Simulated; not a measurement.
AlPO₄ (P3_121) from a database structure, relaxed with r2SCAN. The symmetry is P3_121 (No. 152, trigonal); conventional cell a = 4.948 Å, c = 10.967 Å, 12.92 Å³ an atom. Around Al lie 4 O at 1.74 Å; around P lie 4 O at 1.53 Å; around O lie 1 P at 1.53 Å and 1 Al at 1.74 Å.

The questions ask for values computed with an electronic-structure code on this geometry. (Simulation; spin polarisation is off.)

(1) What gap does PBE give, and where are the band edges?

(2) What does r2SCAN give for the gap (6×6×2 mesh)?

(3) What does HSE06 give for the gap (6×6×2 mesh)?

(4) Estimate the gap with PBE0 on 6×6×2.

(5) What do these levels agree on?

Answers

(1) PBE gives an indirect gap of 5.88 eV, from K to Γ; the least direct gap is 5.96 eV at Γ.

(2) r2SCAN gives an indirect gap of 6.53 eV, from K to Γ; the least direct gap is 6.61 eV at Γ. The gap differs by +0.65 eV from PBE's.

(3) HSE06 gives an indirect gap of 7.72 eV, from K to Γ; the least direct gap is 7.80 eV at Γ. The gap differs by +1.84 eV from PBE's.

(4) With PBE0 the valence top lies at K and the conduction bottom at Γ, 8.48 eV higher; the smallest vertical gap, at Γ, is 8.57 eV. The gap differs by +2.60 eV from PBE's.

(5) r2SCAN covers 35 % of the step from PBE to HSE06. All these functionals give a gap of the same kind, indirect.

The meshes of the hybrids are coarse, so their gaps aren't converged to the digits shown.

Wall times with 18 atoms in the input: PBE band structure, 5.8 s; r2SCAN single point, 7.9 s; r2SCAN relaxation, 19 s; PBE relaxation, 21 s; HSE06 single point, 1.8 min; PBE0 single point, 1.9 min. They ran on one NVIDIA H100 GPU, with 2 threads of AMD EPYC 7R13 (Zen 3). Each time covers all that its run computed. The hosts were shared with other jobs. The program was a development build.
